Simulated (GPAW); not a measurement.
# SnS (Fm-3m) in GPAW: convergence with smearing width (eV)

Aim: find how far smearing width (eV) must go before the results for SnS settle, at LDA. This setting moves, with any that are tied to it; all else stays.

Program: GPAW 26.7.0. These are calculated values, not measurements. Logs are shortened: lines on timing, memory, paths and dates and some standing lists are left out, and cuts for length are marked. The log counts tension as positive stress, the text compression.

### 1 Starting point

The structure is cubic, space group Fm-3m (No. 225). The conventional cell has a = 5.800 Å, b = 5.800 Å, c = 5.800 Å, α = 90.00°, β = 90.00°, γ = 90.00°. Sn (site symmetry m-3m) has 6 S at 2.90 Å as nearest neighbours. S (site symmetry m-3m) has 6 Sn at 2.90 Å as nearest neighbours.

Measurements of this composition are mostly on another form, of space group No. 62.

### 2 With smearing width (eV) 0.5

Input file run.py:

```python
from ase import Atoms
from ase.dft.bandgap import bandgap
from ase.io import write
from ase.units import GPa
from gpaw import GPAW, PW

atoms = Atoms(['Sn', 'S'],
              cell=[[0.0, 2.9, 2.9],
                    [2.9, 0.0, 2.9],
                    [2.9, 2.9, 0.0]],
              scaled_positions=[[0.5, 0.5, 0.5],
                                [0.0, 0.0, 0.0]],
              pbc=True)

calc = GPAW(mode=PW(600),
            xc='LDA',
            kpts={'size': (8, 8, 8), 'gamma': True},
            occupations={'name': 'methfessel-paxton', 'width': 0.5, 'order': 1},
            nbands=19,
            convergence={'density': 1e-05, 'energy': 1e-05},
            maxiter=100,
            txt='gpaw.txt')
atoms.calc = calc
energy = atoms.get_potential_energy()
forces = atoms.get_forces()
stress = atoms.get_stress()
calc.write('gs.gpw')
write('result.traj', atoms)
print(f'Energy: {energy:.6f} eV')
print('Forces (eV/A):')
print(forces.round(4))
print('Stress (GPa):', (stress / GPa).round(3))
print('Fermi level:', round(calc.get_fermi_level(), 4), 'eV')
print(f'Gap: {bandgap(calc)[0]:.4f} eV, direct: {bandgap(calc, direct=True)[0]:.4f} eV')
```

Potentials or basis: the program's PAW data sets (release 1.2.1) made for this functional, pw.

Run with:

```console
> OMP_NUM_THREADS=1 python run.py
```

Run time: 8.6 s. Hardware: 1 thread of Intel Xeon 6975P-C (Granite Rapids), shared host; peak memory 0.16 GiB.

Results:

```
Free energy            : -10.2473 eV
Pressure               : -3.5 GPa
Band gap on the k mesh : 0.66 eV, indirect (least direct gap 0.69 eV)
```

### 3 With smearing width (eV) 0.3

run.py: that of step 2 with these lines changed.

```diff
@@ -17,3 +17,3 @@
             kpts={'size': (8, 8, 8), 'gamma': True},
-            occupations={'name': 'methfessel-paxton', 'width': 0.5, 'order': 1},
+            occupations={'name': 'methfessel-paxton', 'width': 0.3, 'order': 1},
             nbands=19,
```

Potentials or basis: the program's PAW data sets (release 1.2.1) made for this functional, pw.

Run with:

```console
> OMP_NUM_THREADS=1 python run.py
```

Run time: 8.4 s. Hardware: 1 thread of Intel Xeon 6975P-C (Granite Rapids), shared host; peak memory 0.16 GiB.

Results:

| Item | Value |
| --- | --- |
| Free energy | -10.2522 eV |
| Pressure | -3.6 GPa |
| Band gap on the k mesh | 0.66 eV, indirect (least direct gap 0.69 eV) |

### 4 With smearing width (eV) 0.2

run.py: that of step 3 with these lines changed.

```diff
@@ -17,3 +17,3 @@
             kpts={'size': (8, 8, 8), 'gamma': True},
-            occupations={'name': 'methfessel-paxton', 'width': 0.3, 'order': 1},
+            occupations={'name': 'methfessel-paxton', 'width': 0.2, 'order': 1},
             nbands=19,
```

Run with:

```console
> OMP_NUM_THREADS=1 python run.py
```

Wall time 8.4 s (1 thread of Intel Xeon 6975P-C (Granite Rapids), shared host); peak memory 0.16 GiB.

The run converged. Its results:

```
Free energy            : -10.2527 eV
Pressure               : -3.6 GPa
Band gap on the k mesh : 0.66 eV, indirect (least direct gap 0.69 eV)
```

### 5 With smearing width (eV) 0.15

run.py: that of step 4 with these lines changed.

```diff
@@ -17,3 +17,3 @@
             kpts={'size': (8, 8, 8), 'gamma': True},
-            occupations={'name': 'methfessel-paxton', 'width': 0.2, 'order': 1},
+            occupations={'name': 'methfessel-paxton', 'width': 0.15, 'order': 1},
             nbands=19,
```

Run with:

```console
> OMP_NUM_THREADS=1 python run.py
```

It took 8.4 s on 1 thread of Intel Xeon 6975P-C (Granite Rapids), shared host; peak memory 0.16 GiB.

The run converged. Its results:

| Property | Result |
| --- | --- |
| Free energy | -10.2529 eV |
| Pressure | -3.6 GPa |
| Band gap on the k mesh | 0.66 eV, indirect (least direct gap 0.69 eV) |

### 6 With smearing width (eV) 0.1

run.py: that of step 5 with these lines changed.

```diff
@@ -17,3 +17,3 @@
             kpts={'size': (8, 8, 8), 'gamma': True},
-            occupations={'name': 'methfessel-paxton', 'width': 0.15, 'order': 1},
+            occupations={'name': 'methfessel-paxton', 'width': 0.1, 'order': 1},
             nbands=19,
```

Potentials or basis: the program's PAW data sets (release 1.2.1) made for this functional, pw.

Run with:

```console
> OMP_NUM_THREADS=1 python run.py
```

It took 8.4 s on 1 thread of Intel Xeon 6975P-C (Granite Rapids), shared host; peak memory 0.16 GiB.

Results (log left out):

```
Free energy            : -10.2530 eV
Pressure               : -3.6 GPa
Band gap on the k mesh : 0.66 eV, indirect (least direct gap 0.69 eV)
```

### 7 With smearing width (eV) 0.05

run.py: that of step 6 with these lines changed.

```diff
@@ -17,3 +17,3 @@
             kpts={'size': (8, 8, 8), 'gamma': True},
-            occupations={'name': 'methfessel-paxton', 'width': 0.1, 'order': 1},
+            occupations={'name': 'methfessel-paxton', 'width': 0.05, 'order': 1},
             nbands=19,
```

Run with:

```console
> OMP_NUM_THREADS=1 python run.py
```

Run time: 8.3 s. Hardware: 1 thread of Intel Xeon 6975P-C (Granite Rapids), shared host; peak memory 0.16 GiB.

The run converged. Its results:

```yaml
Free_energy: -10.2533 eV
Pressure: -3.6 GPa
Band_gap_on_the_k_mesh: 0.66 eV, indirect (least direct gap 0.69 eV)
```

### 8 With smearing width (eV) 0.025

run.py: that of step 7 with these lines changed.

```diff
@@ -17,3 +17,3 @@
             kpts={'size': (8, 8, 8), 'gamma': True},
-            occupations={'name': 'methfessel-paxton', 'width': 0.05, 'order': 1},
+            occupations={'name': 'methfessel-paxton', 'width': 0.025, 'order': 1},
             nbands=19,
```

Run with:

```console
> OMP_NUM_THREADS=1 python run.py
```

Wall time 8.4 s (1 thread of Intel Xeon 6975P-C (Granite Rapids), shared host); peak memory 0.16 GiB.

Results (log left out):

```
Free energy            : -10.2533 eV
Pressure               : -3.6 GPa
Band gap on the k mesh : 0.66 eV, indirect (least direct gap 0.69 eV)
```

### 9 With smearing width (eV) 0.01

run.py: that of step 8 with these lines changed.

```diff
@@ -17,3 +17,3 @@
             kpts={'size': (8, 8, 8), 'gamma': True},
-            occupations={'name': 'methfessel-paxton', 'width': 0.025, 'order': 1},
+            occupations={'name': 'methfessel-paxton', 'width': 0.01, 'order': 1},
             nbands=19,
```

Potentials or basis: the program's PAW data sets (release 1.2.1) made for this functional, pw.

Run with:

```console
> OMP_NUM_THREADS=1 python run.py
```

gpaw.txt:

```text
__  _  _
 | _ |_)|_||  |
 |__||  | ||/\| - 26.7.0

Input parameters:
  mode=PW(ecut=600.0),
  convergence={'density': 1e-05, 'energy': 1e-05},
  kpts=MonkhorstPack(size=(8, 8, 8), gamma=True),
  maxiter=100,
  nbands=19,
  occupations=Occupations(name='methfessel-paxton', width=0.01, order=1),
  xc=XC(name='LDA')

Diagonalizing LCAO Hamiltonian
Converting LCAO to pw mode

                Sn

       S

Atoms  # Å, Bohr magnetons
|   | symbol |        x |        y |        z |    initial magnetic moments |
|---|--------|----------|----------|----------|-----------------------------|
| 0 |     Sn | 2.900000 | 2.900000 | 2.900000 | ( 0.0000,  0.0000,  0.0000) |
| 1 |      S | 0.000000 | 0.000000 | 0.000000 | ( 0.0000,  0.0000,  0.0000) |

Unit cell  # Å
| periodic |        x |        y |        z |  lengths |    angles |
|----------|----------|----------|----------|----------|-----------|
|      yes | 0.000000 | 2.900000 | 2.900000 | 4.101219 | 60.000000 |
|      yes | 2.900000 | 0.000000 | 2.900000 | 4.101219 | 60.000000 |
|      yes | 2.900000 | 2.900000 | 0.000000 | 4.101219 | 60.000000 |

Number of symmetries: 48
Symmetry operations  # r_c * U_cc + t_c -> r_c
|    | kind |            matrix            |
|----|------|------------------------------|
|  0 |  σ   |  1, 0, 0,  1, 0,-1,  1,-1, 0 |
|  1 |  C2  |  1, 0, 0,  1,-1, 0,  1, 0,-1 |
|  2 |  E   |  1, 0, 0,  0, 1, 0,  0, 0, 1 |
|  3 |  σ   |  1, 0, 0,  0, 0, 1,  0, 1, 0 |
|  4 |  C4  |  1, 0,-1,  1, 0, 0,  1,-1, 0 |
|  5 |  S6  |  1, 0,-1,  1,-1, 0,  1, 0, 0 |
|  6 |  σ   |  1, 0,-1,  0, 1,-1,  0, 0,-1 |
|  7 |  C3  |  1, 0,-1,  0, 0,-1,  0, 1,-1 |
|  8 |  S6  |  1,-1, 0,  1, 0, 0,  1, 0,-1 |
|  9 |  C4  |  1,-1, 0,  1, 0,-1,  1, 0, 0 |
| 10 |  C3  |  1,-1, 0,  0,-1, 1,  0,-1, 0 |
| 11 |  σ   |  1,-1, 0,  0,-1, 0,  0,-1, 1 |
| 12 |  σ   |  0, 1, 0,  1, 0, 0,  0, 0, 1 |
| 13 |  C4  |  0, 1, 0,  0, 1,-1, -1, 1, 0 |
| 14 |  C3  |  0, 1, 0,  0, 0, 1,  1, 0, 0 |
| 15 |  S6  |  0, 1, 0, -1, 1, 0,  0, 1,-1 |
| 16 |  C2  |  0, 1,-1,  1, 0,-1,  0, 0,-1 |
| 17 |  σ   |  0, 1,-1,  0, 1, 0, -1, 1, 0 |
| 18 |  S4  |  0, 1,-1,  0, 0,-1,  1, 0,-1 |
| 19 |  C4  |  0, 1,-1, -1, 1, 0,  0, 1, 0 |
| 20 |  C3  |  0, 0, 1,  1, 0, 0,  0, 1, 0 |
| 21 |  σ   |  0, 0, 1,  0, 1, 0,  1, 0, 0 |
| 22 |  S6  |  0, 0, 1,  0,-1, 1, -1, 0, 1 |
| 23 |  C4  |  0, 0, 1, -1, 0, 1,  0,-1, 1 |
| 24 |  S4  |  0, 0,-1,  1, 0,-1,  0, 1,-1 |
| 25 |  C3  |  0, 0,-1,  0, 1,-1,  1, 0,-1 |
| 26 |  C2  |  0, 0,-1,  0,-1, 0, -1, 0, 0 |
| 27 |  S6  |  0, 0,-1, -1, 0, 0,  0,-1, 0 |
| 28 |  S4  |  0,-1, 1,  1,-1, 0,  0,-1, 0 |
| 29 |  C4  |  0,-1, 1,  0, 0, 1, -1, 0, 1 |
| 30 |  C2  |  0,-1, 1,  0,-1, 0,  1,-1, 0 |
| 31 |  σ   |  0,-1, 1, -1, 0, 1,  0, 0, 1 |
| 32 |  C3  |  0,-1, 0,  1,-1, 0,  0,-1, 1 |
| 33 |  S6  |  0,-1, 0,  0, 0,-1, -1, 0, 0 |
| 34 |  S4  |  0,-1, 0,  0,-1, 1,  1,-1, 0 |
| 35 |  C2  |  0,-1, 0, -1, 0, 0,  0, 0,-1 |
| 36 |  C2  | -1, 1, 0,  0, 1, 0,  0, 1,-1 |
| 37 |  S6  | -1, 1, 0,  0, 1,-1,  0, 1, 0 |
| 38 |  S4  | -1, 1, 0, -1, 0, 1, -1, 0, 0 |
| 39 |  C3  | -1, 1, 0, -1, 0, 0, -1, 0, 1 |
| 40 |  S6  | -1, 0, 1,  0, 0, 1,  0,-1, 1 |
| 41 |  C2  | -1, 0, 1,  0,-1, 1,  0, 0, 1 |
| 42 |  C3  | -1, 0, 1, -1, 1, 0, -1, 0, 0 |
| 43 |  S4  | -1, 0, 1, -1, 0, 0, -1, 1, 0 |
| 44 |  C2  | -1, 0, 0,  0, 0,-1,  0,-1, 0 |
| 45 |  i   | -1, 0, 0,  0,-1, 0,  0, 0,-1 |
| 46 |  σ   | -1, 0, 0, -1, 1, 0, -1, 0, 1 |
| 47 |  C2  | -1, 0, 0, -1, 0, 1, -1, 1, 0 |

BZ-sampling:
  Number of BZ points: 512
  Number of IBZ points: 29

  Monkhorst-Pack size: [8, 8, 8]
  Monkhorst-Pack shift: [0.0625, 0.0625, 0.0625]

K-points  # in reciprocal-cell coordinates
|     |                                coordinates |     weight |
|-----|--------------------------------------------|------------|
|   0 | (  0.00000000,   0.00000000,   0.00000000) | 0.00195312 |
|   1 | (  0.12500000,   0.12500000,   0.00000000) | 0.01171875 |
|   2 | (  0.12500000,   0.12500000,   0.12500000) | 0.01562500 |
|   3 | (  0.25000000,   0.12500000,   0.12500000) | 0.02343750 |
|   4 | (  0.25000000,   0.25000000,   0.00000000) | 0.01171875 |
|   5 | (  0.25000000,   0.25000000,   0.12500000) | 0.04687500 |
|   6 | (  0.25000000,   0.25000000,   0.25000000) | 0.01562500 |
|   7 | (  0.37500000,   0.25000000,  -0.37500000) | 0.04687500 |
|   8 | (  0.37500000,   0.25000000,   0.12500000) | 0.04687500 |
|   9 | (  0.37500000,   0.25000000,   0.25000000) | 0.04687500 |
| ... |                                            |            |
|  28 | (  0.50000000,   0.50000000,   0.50000000) | 0.00781250 |

Plane wave coefficients: 1660
Cutoff: 600.0 eV

Spin-components: 1 (collinear spins)
Bands:           19
Projectors:      11
Spin-degeneracy: 2
Datatype:        complex128

Parallelization:
  kpt:    1
  domain: 1
  band:   1

Density:
  Valence electrons: 20.0
  Components: 1
  Grid points: [24 24 24]
  Charge: 0.0  # |e|

Potential:
  Grid points: [24 24 24]

species:
  Sn:
    name:    Tin
    Z:       50.0
    valence: 14
    core:    36
    charge:  0.0  # [|e|]
    compensation charges:
      type: gauss
      rc: 0.38  # [Å]
      lmax: 2
    cutoffs:
      filter: 2.23  # [Å]
      core: 2.35  # [Å]
    projectors
    | kind |    occ | energy [eV] | rcut [Å] |
    |------|--------|-------------|----------|
    |   5s |  2.000 |     -10.799 |    1.201 |
    |   5p |  2.000 |      -3.869 |    1.270 |
    |   4d | 10.000 |     -25.910 |    1.185 |
    |    s |        |      16.413 |    1.201 |
    |    p |        |      23.342 |    1.270 |
    |    d |        |       1.302 |    1.185 |

    Using partial waves for Sn as LCAO basis

  S:
    name:    Sulfur
    Z:       16.0
    valence: 6
    core:    10
    charge:  0.0  # [|e|]
    compensation charges:
      type: gauss
      rc: 0.24  # [Å]
      lmax: 2
    cutoffs:
      filter: 1.77  # [Å]
      core: 1.66  # [Å]
    projectors
    | kind |    occ | energy [eV] | rcut [Å] |
    |------|--------|-------------|----------|
    |   3s |  2.000 |     -17.278 |    0.974 |
    |   3p |  4.000 |      -7.106 |    0.979 |
    |    s |        |       9.933 |    0.974 |
    |    p |        |      20.105 |    0.979 |
    |    d |        |       0.000 |    0.900 |

    Using partial waves for S as LCAO basis

Reference energy: -178690.170754  # eV

eigensolver:
  PPCG
  Converge bands: occupied
  niter=2

density mixing:
  MSR1-Mixer
  Pratt-step length: 0.05
  Maximum mixing coefficient: 0.75
  Old densities: 10
  SVD Regularization: 0.005
  Good broyden scale: 1.0
  Trust region scale: 1.0
  Backstep threshold: 4.0
  History deletion threshold: 6.0
  Fourier metric: weight=20.0, sigma=0.015

occupation numbers:
  Methfessel-Paxton:
    width: 0.0100  # eV
    order: 1

poisson solver:
  ecut: 4800.0  # eV

xc functional:
  name: None

convergence criteria:
- Maximum integral of absolute [dens]ity change: 1e-05 electrons / valence electron
- Maximum [total energy] change in last 3 cyles: 1e-05 eV / valence electron
- Maximum integral of absolute [eigenst]ate change: 4e-08 eV^2 / valence electron
maximum number of iterations: 100

SCF iterations
|iter     | |      energy | eigst |  dens |
|---------|-|-------------|-------|-------|
|iter:   1| |  -10.530413 | -0.10 |       |
|iter:   2| |  -10.464360 | -2.23 | -1.25 |
|iter:   3| |  -10.255801 | -2.19 | -1.30 |
|iter:   4| |  -10.253708 | -4.27 | -1.90 |
|iter:   5| |  -10.253337 | -4.87 | -2.28 |
|iter:   6| |  -10.253337 | -6.33 | -3.38 |
|iter:   7| |  -10.253337c| -7.25 | -3.86 |
|iter:   8| |  -10.253337c| -7.75c| -4.83 |
|iter:   9| |  -10.253337c| -8.47c| -5.56c|

Converged in 9 steps
Energy contributions relative to reference atoms: (reference = -178690.170754)

Energy contributions:
  Kinetic:           7.972628
  Coulomb:          -8.934775
  Zero:              0.080805
  External:          0.000000
  Xc:               -9.371996
  Entropy:           0.000000
  Spinorbit:         0.000000
  ----------------------------
  Free energy:     -10.253337
  Extrapolated:    -10.253337

dipole moment: (-18.603672, -18.603672, -18.603672)  # |e|*Ang

Fermi level: 6.320
Eigenvalues  # (at kpt = [0.000, 0.000, 0.000])
| band index |      eig [eV] | occ [0-2] |
|------------|---------------|-----------|
|          0 |       -15.439 |     2.000 |
|        ... |               |           |
|          2 |       -15.438 |     2.000 |
|          3 |       -15.438 |     2.000 |
|          4 |       -15.438 |     2.000 |
|          5 |        -7.914 |     2.000 |
|          6 |         1.123 |     2.000 |
|          7 |         3.492 |     2.000 |
[... 9 lines left out ...]
|         17 |        14.195 |     0.000 |
|         18 |        14.629 |     0.000 |

Gap: 0.663 eV
Transition (v -> c):
  (s=0, k=28, n=9, [0.50, 0.50, 0.50]) -> (s=0, k=23, n=10, [0.50, 0.38, 0.38])
Direct/indirect transitions are different
Direct gap: 0.692 eV
Transition at: (s=0, k=28, n=9, [0.50, 0.50, 0.50])

Forces  # eV/Ang
|       x |        y |       z |
|---------|----------|---------|
| 0.00000 | -0.00000 | 0.00000 |  # Sn   0
| 0.00000 |  0.00000 | 0.00000 |  # S    1

Stress tensor  # eV/Ang^3
|        x |        y |        z |
|----------|----------|----------|
| 0.022249 | 0.000000 | 0.000000 |
| 0.000000 | 0.022249 | 0.000000 |
| 0.000000 | 0.000000 | 0.022249 |

# Writing to gs.gpw (mode='')
```

stdout:

```text
Energy: -10.253337 eV
Forces (eV/A):
[[ 0. -0.  0.]
 [ 0.  0.  0.]]
Stress (GPa): [3.565 3.565 3.565 0.    0.    0.   ]
Fermi level: 6.3203 eV
Gap: 0.6626 eV, direct: 0.6920 eV
```

Wall time 8.3 s (1 thread of Intel Xeon 6975P-C (Granite Rapids), shared host); peak memory 0.16 GiB.

What came out:

```
Free energy            : -10.2533 eV
Pressure               : -3.6 GPa
Band gap on the k mesh : 0.66 eV, indirect (least direct gap 0.69 eV)
```

### 10 Summary

```tsv
smearing width (eV)	energy less the tightest run, at zero smearing (meV/atom)	SCF cycles	CPU time (s)	peak memory (GiB)
0.5	-0.09	9	8.6	0.16
0.3	0.14	9	8.4	0.16
0.2	0.20	9	8.4	0.16
0.15	0.15	9	8.4	0.16
0.1	0.10	9	8.4	0.16
0.05	0.00	9	8.3	0.16
0.025	0.00	9	8.4	0.16
0.01	0.00	9	8.3	0.16
```

Against the tightest run, the energy stays within 1 meV/atom from 0.5 on. The tightest run that finished is the yardstick and may itself not be fully converged.

Caveats: this smearing can pin the Fermi level at a band edge; spin-orbit coupling is left out, which moves the levels of the heavy elements.
